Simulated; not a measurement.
A 10-atom cell of Al2O3 (Pnnm) from a materials database at its r2SCAN geometry, run at 2 levels of theory. Spin-unpolarised throughout; all numbers are computed.

The r2SCAN input:
```yaml
crystal:
  lattice:
    - [4.6274584758, 0.0, 0.0]
    - [0.0, 9.6088475858, 0.0]
    - [0.0, 0.0, 2.9956036854]
  atoms:
    - { symbol: Al, position: [0.4147990343, 0.3308084455, 0.5] }
    - { symbol: Al, position: [0.5852009657, 0.6691915545, 0.5] }
    - { symbol: Al, position: [-0.0852009657, 0.1691915545, 0.0] }
    - { symbol: Al, position: [1.0852009657, 0.8308084455, 0.0] }
    - { symbol: O, position: [0.732423969, 0.2225433119, 0.5] }
    - { symbol: O, position: [0.0, 0.0, 0.0] }
    - { symbol: O, position: [0.767576031, 0.7225433119, 0.0] }
    - { symbol: O, position: [0.232423969, 0.2774566881, 0.0] }
    - { symbol: O, position: [0.267576031, 0.7774566881, 0.5] }
    - { symbol: O, position: [0.5, 0.5, 0.5] }
kpoints:
  mp_grid: { grid: [6, 4, 8] }
  band_path:
    path:
      - [0.0, 0.0, 0.0]
      - [0.5, 0.0, 0.0]
      - [0.5, 0.5, 0.0]
      - [0.0, 0.5, 0.0]
      - [0.0, 0.0, 0.5]
      - [0.5, 0.0, 0.5]
      - [0.5, 0.5, 0.5]
      - [0.0, 0.5, 0.5]
    npoints: 1
hamiltonian:
  xc: r2scan
scf:
  occupations: { method: fixed }
  n_extra_bands: 6
output:
  forces: true
  stress: true
  eigenvalues: true
  write_density: true
  write_potential: true
  elf: true
  volumetric_format: npy
```

Main results, then, where recorded, the levels near the gap in eV from the Fermi energy (columns number the bands from 0), one row a point of the path (Γ, X, S, Y, Z, U, R, T):
```
Crystal: 10 atoms, lattice volume = 133.198 Å³
Symmetry: 8 space group operations
Space group: Pnnm (ITA 58)
```
```
Basis set: ecut = 500 eV, 3421 PW (Γ)
Bands: 30, of which v1, the nominal top of the filled ones, is band 24 counted from 1 (23 counted from 0)
k-points: 60 of 192
Free energy (F): -5589.293175 eV
Fermi energy:    2.861084 eV
--- Forces (eV/Å), atoms counted from 1 ---
  atom   1  Al      0.00016      0.00147      0.00000
  atom   2  Al    -0.00016    -0.00147      0.00000
  atom   3  Al      0.00016    -0.00147      0.00000
  atom   4  Al    -0.00016      0.00147      0.00000
  atom   5  O     -0.00032      0.00032      0.00000
  atom   6  O       0.00000      0.00000      0.00000
  atom   7  O       0.00032      0.00032      0.00000
  atom   8  O     -0.00032    -0.00032      0.00000
  atom   9  O       0.00032    -0.00032      0.00000
  atom  10  O       0.00000      0.00000      0.00000
--- Stress (GPa, compression-positive) ---
        0.019387       0.000000       0.000000
        0.000000       0.020645       0.000000
        0.000000       0.000000       0.017531
  P = ⅓ Tr σ = 0.0192 GPa (0.192 kbar)
```
```tsv
band_19	band_20	band_21	band_22	band_23	band_24	band_25	band_26
-1.806	-1.337	-0.582	-0.060	0.000	4.123	5.999	6.925
-2.563	-1.071	-1.071	-0.023	-0.023	6.650	6.650	7.488
-2.872	-0.991	-0.991	-0.023	-0.023	6.714	6.714	7.101
-2.008	-0.909	-0.909	-0.030	-0.030	4.832	4.832	7.483
-2.559	-1.534	-1.534	-0.748	-0.748	7.774	7.774	8.249
-2.290	-1.644	-1.644	-0.780	-0.780	7.771	7.771	9.128
-2.185	-1.623	-1.623	-0.849	-0.849	7.922	7.922	9.041
-2.544	-1.649	-1.649	-0.657	-0.657	7.604	7.604	8.641
```

With r2SCAN the gap is 4.12 eV and direct, at Γ.

HSE06. Against the first input these blocks differ (the band path and keys that only write files left aside):
```yaml
kpoints:
  mp_grid: { grid: [4, 2, 6] }
hamiltonian:
  xc: hse06
```

```
Basis set: ecut = 420 eV, 2589 PW (Γ)
Bands: 30, of which v1, the nominal top of the filled ones, is band 24 counted from 1 (23 counted from 0)
k-points: 24 of 48
Exchange kernel: α = 0.2500, screened, ω = 0.2079 Å⁻¹, Wigner–Seitz truncation, v(0) = 1043.4053 eV·Å³, q-mesh 4×2×6
hybrid outer 1: dexx = +1.761e-2 eV, tail = 2.45e-5 eV
hybrid outer 2: dexx = +2.336e-7 eV, tail = 1.35e-8 eV, Δε = 1.84e-3 eV, ΔF = 2.06e-3 eV/Å
Free energy (F): -5569.934703 eV
Fermi energy:    2.032944 eV
--- Forces (eV/Å), atoms counted from 1 ---
  atom   1  Al      0.01452      0.07241      0.00000
  atom   2  Al    -0.01452    -0.07241      0.00000
  atom   3  Al      0.01452    -0.07241      0.00000
  atom   4  Al    -0.01452      0.07241      0.00000
  atom   5  O       0.01923      0.00804      0.00000
  atom   6  O       0.00000      0.00000      0.00000
  atom   7  O     -0.01923      0.00804      0.00000
  atom   8  O       0.01923    -0.00804      0.00000
  atom   9  O     -0.01923    -0.00804      0.00000
  atom  10  O       0.00000      0.00000      0.00000
--- Stress (GPa, compression-positive) ---
        0.154212       0.000000       0.000000
        0.000000      -0.502365       0.000000
        0.000000       0.000000       0.137959
  P = ⅓ Tr σ = -0.0701 GPa (-0.701 kbar)
```
```tsv
band_19	band_20	band_21	band_22	band_23	band_24	band_25	band_26
-1.857	-1.371	-0.588	-0.063	0.000	5.217	7.078	8.109
-2.637	-1.088	-1.088	-0.025	-0.025	7.770	7.770	8.575
-2.954	-1.003	-1.003	-0.025	-0.025	7.794	7.794	8.261
-2.056	-0.928	-0.928	-0.032	-0.032	5.930	5.930	8.498
-2.668	-1.598	-1.598	-0.762	-0.762	8.836	8.836	9.343
-2.377	-1.710	-1.710	-0.789	-0.789	8.807	8.807	10.191
-2.256	-1.692	-1.692	-0.862	-0.862	8.980	8.980	10.124
-2.655	-1.720	-1.720	-0.666	-0.666	8.656	8.656	9.771
```

With HSE06 the gap is 5.22 eV and direct, at Γ. The mean stress is close to zero (-0.1 GPa). The stress of a hybrid is loosely converged here.

Small level splittings and stresses of the hybrids carry the error of their coarser meshes.

Totals of different functionals can't be compared.

Cost: 5 timed runs behind this (inputs of 10 atoms) needed 7.9 to 73 s of wall time each (median 42 s), on 4 threads of Arm Neoverse V2. Of these: r2SCAN single point, 12 s; r2SCAN relaxation, 67 s; HSE06 single point, 73 s. Launch command: `dft run input.yaml --threads 4 --pin off --max-ram 6451MiB --backend cpu --events-out ev --progress --plain --runs-dir out`. Each time covers all that its run computed. The hosts were shared, so the times are rough. The program was a development build.
